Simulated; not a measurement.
# What moves the field gradients of B2W?

Cell of run 1: a computed structure from the Materials Project (it need not be an observed phase), atoms as given.

Space group P6_3/mmc (No. 194); a = 3.0152, c = 13.9567 Å, γ = 120.00°.

| site | Wyckoff | site symmetry | x | y | z |
| --- | --- | --- | --- | --- | --- |
| B1 | 4f | 3m. | 0.3333 | 0.6667 | 0.5233 |
| B3 | 2b | -6m2 | 0.0000 | 0.0000 | 0.2500 |
| B5 | 2d | -6m2 | 0.6667 | 0.3333 | 0.2500 |
| W | 4f | 3m. | 0.3333 | 0.6667 | 0.1356 |

One atom of each set is listed.

All runs are DFT with the program (plane waves and PAW, scalar-relativistic unless spin–orbit coupling is named, Γ-centred meshes, Fermi–Dirac smearing where given) in this cell.

Run 1: PBE, atoms as given; 420 eV, 13×13×3 k-points, smearing 0.05 eV.
Run 2: r2SCAN, atoms as given; 500 eV, 13×13×3 k-points, smearing 0.05 eV.
Run 3: PBE with spin–orbit coupling, atoms as given; 420 eV, 13×13×3 k-points, smearing 0.05 eV.

```
run   B1 V_zz (η)  B5 V_zz (η)     W V_zz (η)
  1  -0.72 (0.00)  0.16 (0.00)  -10.60 (0.00)
  2  -0.72 (0.00)  0.17 (0.00)  -10.74 (0.00)
  3             ?            ?              ?
```

V_zz in 10²¹ V/m²; 3 of the 4 sets of like atoms are followed.

**Question.** Estimate the row of run 3.

**Answer.** B1: -0.69 (0.00); B5: 0.17 (0.00); W: -10.37 (0.00). It lies nearest to run 1, from whose tensors on these sites it differs by 0.23 at most (largest principal value of the difference, on W). Taken one at a time, spin–orbit coupling moves the tensors on these sites by up to 0.23 (largest principal value of the change, on W), the functional (r2SCAN with its higher cutoff) by 0.14 (W). Without a gap such differences can lie within the error of the k-mesh, so this order isn't firm.

In runs 1, 2, 3 there is no gap above 0.1 eV, so the gradients can move by 10 % or more with the k-mesh.

Cost: 3 timed runs behind this (inputs of 12 atoms) took 23 s to 3.1 min of wall time each, on one thread of Arm Neoverse V1. Launch command: `dft run input.yaml --threads 1 --pin off --max-ram 2560MiB --backend cpu --events-out ev --progress --plain --runs-dir out`. The hosts were shared, and the program was a development build.
